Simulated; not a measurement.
NiTe2 (Melonite):

```
CELL_PARAMETERS angstrom
3.86100 0.00000 0.00000
-1.93050 3.34372 0.00000
0.00000 0.00000 5.29700
ATOMIC_POSITIONS crystal
Te 0.66667 0.33333 0.75000
Te 0.33333 0.66667 0.25000
Ni 0.00000 0.00000 0.00000
```

Base run:

```yaml
Program: an electronic-structure code
Functional: PBE
Potentials_or_basis: built-in PAW
Cutoff: "420 eV (not typed: the program's choice for these potentials)"
k_mesh: 7 × 7 × 4
Occupations: fermi-dirac, width 0.05 eV
Spin: collinear spin, ferromagnetic start
Starting_moments: "[0.0, 0.0, 0.2] μB"
Fixed_moment: 0.2 μB
```

Its results: pressure 0.9 GPa; site moments Te +0.02; Ni +0.10 μB; largest force 0.039 eV/Å.

After a change of settings the same cell gave: pressure 1.4 GPa; site moments Te +0.10; Ni +0.37 μB; largest force 0.089 eV/Å. Which change was it?
A. fixed moment from 0.2 μB to 2 μB; moments at the start from [0.0, 0.0, 0.2] to [0.0, 0.0, 2.0]
B. fixed moment from 0.2 μB to 0.8 μB; moments at the start from [0.0, 0.0, 0.2] to [0.0, 0.0, 0.8]
C. fixed moment from 0.2 μB to 1.5 μB; moments at the start from [0.0, 0.0, 0.2] to [0.0, 0.0, 1.5]

B.

Caveats: the total moment is fixed, so each spin has its own Fermi level; the thresholds are loose for stress; a cell with one magnetic atom can't hold antiferromagnetic order, which such compounds often take (some runs).

Timing: 7 timed runs behind this (PBE single point; inputs of 3 atoms) took 4.9 to 6.4 s of wall time each (median 5.3 s), on 2 threads of Arm Neoverse V2. Launch command: `dft run input.yaml --threads 2 --pin off --max-ram 5632MiB --backend cpu --events-out ev --progress --plain --runs-dir out`. The hosts were shared, and the program was a development build.
